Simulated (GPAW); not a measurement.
Runs of GPAW 26.7.0 on GaP. The structure is hexagonal, space group P6_3mc (No. 186). The conventional cell has a = 3.842 Å, b = 3.842 Å, c = 6.333 Å, α = 90.00°, β = 90.00°, γ = 120.00°. Ga (site symmetry 3m) has 4 P at 2.36 to 2.37 Å as nearest neighbours. P (site symmetry 3m) has 4 Ga at 2.36 to 2.37 Å as nearest neighbours. Measurements of this composition are mostly on another form, of space group No. 216.

```csv
task,level,potentials or basis,spin,k mesh,cutoff (eV),smearing,response ecut,frequency,extrapolate,qp bands,integrate gamma,mesh quality,gap on the mesh (eV),pressure (GPa),largest force (eV/Å)
band structure,PBEsol,"PAW data sets generated in the run's folder for this functional, pw",off,8 × 8 × 4,600,fermi-dirac 0.05 eV,-,-,-,-,-,not flagged,1.32,1.5,0.01
single point,LDA,"the program's PAW data sets (release 1.2.1) made for this functional, pw",off,7 × 7 × 4,450,fermi-dirac 0.05 eV,-,-,-,-,-,not flagged,1.25,-0.8,-
band structure,PBEsol,"PAW data sets generated in the run's folder for this functional, pw","SOC, no magnetisation",8 × 8 × 4,600,fermi-dirac 0.05 eV,-,-,-,-,-,not flagged,1.29,1.5,0.01
single point,PBEsol,"PAW data sets generated in the run's folder for this functional, pw",off,7 × 7 × 4,450,fermi-dirac 0.05 eV,-,-,-,-,-,not flagged,1.32,1.5,0.01
band structure,BLYP,"PAW data sets generated in the run's folder for this functional, pw","SOC, no magnetisation",6 × 6 × 3,600,fermi-dirac 0.05 eV,-,-,-,-,-,not flagged,(a),8.1,(b)
```

Alike in all rows: cell as given.

Task: Estimate the missing entries.

Result: (a) 1.40; (b) 0.02.

Caveats: the cutoff is short for stress and forces, so pressures can be off by a GPa or more (some runs); an odd mesh through Γ misses points on the zone boundary, where band edges often lie (some runs); spin-orbit coupling was added after a scalar SCF, so levels and gaps hold it while energy, forces, pressure and moments don't (some runs); this program's spin-orbit splittings come out too wide for heavy elements (some runs).

A k mesh can miss the band edges, and rows without SOC leave out spin-orbit coupling on Ga.

Runs at the PBE level aren't shown here.

Wall times with 4 atoms in the input: LDA single point, 13 s; PBEsol single point, 15 s; BLYP band structure, 25 s; PBEsol band structure (2 runs), 80 s each. They ran on one thread of various AMD EPYC and Arm Neoverse processors. This isn't a like-for-like benchmark. The hosts were shared with other jobs, which can slow a run.
